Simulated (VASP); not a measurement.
## TePd: single point with PBE

Crystal: TePd.

```xyz
4
Lattice="4.1809 0.0000 0.0000 -2.0905 3.6208 0.0000 0.0000 0.0000 5.7358" Properties=species:S:1:pos:R:3 pbc="T T T"
Te    0.0000    2.4139    1.4340
Te    2.0905    1.2069    4.3019
Pd    0.0000    0.0000    0.0000
Pd    0.0000    0.0000    2.8679
```

* Program: VASP 6.6.1
* Task: single point
* Functional: PBE
* Potentials or basis: VASP PAW PBE potentials, release 64 (Te, Pd)
* Cutoff: 520 eV
* k mesh: 12 × 12 × 4
* Occupations: fermi-dirac, width 0.02 eV
* Spin: no spin polarisation
* Dipole correction: no
* Further INCAR settings: ALGO = Normal; EDIFF = 1e-06; NBANDS = 24

```yaml
Pressure: 1.5 GPa
Band_gap_on_the_k_mesh: none (metal or under the smearing width)
```

Stress tensor (GPa, compression positive):
```
1.71 0.00 0.00
0.00 1.71 0.00
0.00 0.00 1.21
```

Levels at points of the mesh, in eV from the Fermi level:
```csv
k point,band 14,band 15,band 16,band 17,band 18,band 19
"(0.00, 0.00, 0.00)",-1.00,-0.27,0.49,1.77,1.77,2.49
"(0.50, 0.00, 0.00)",-2.06,-2.06,-1.51,0.85,2.20,3.98
"(0.00, 0.00, 0.50)",-1.76,0.87,0.87,0.87,0.87,4.49
"(0.50, 0.00, 0.50)",-2.49,-0.36,-0.36,0.46,0.46,3.39
```

Wall time 83 s on 1 thread of AMD EPYC 9R45 96-Core Processor (Zen 5) (shared host), peak memory 0.24 GiB.

The run has no spin-orbit coupling, so splittings on Te are missing.
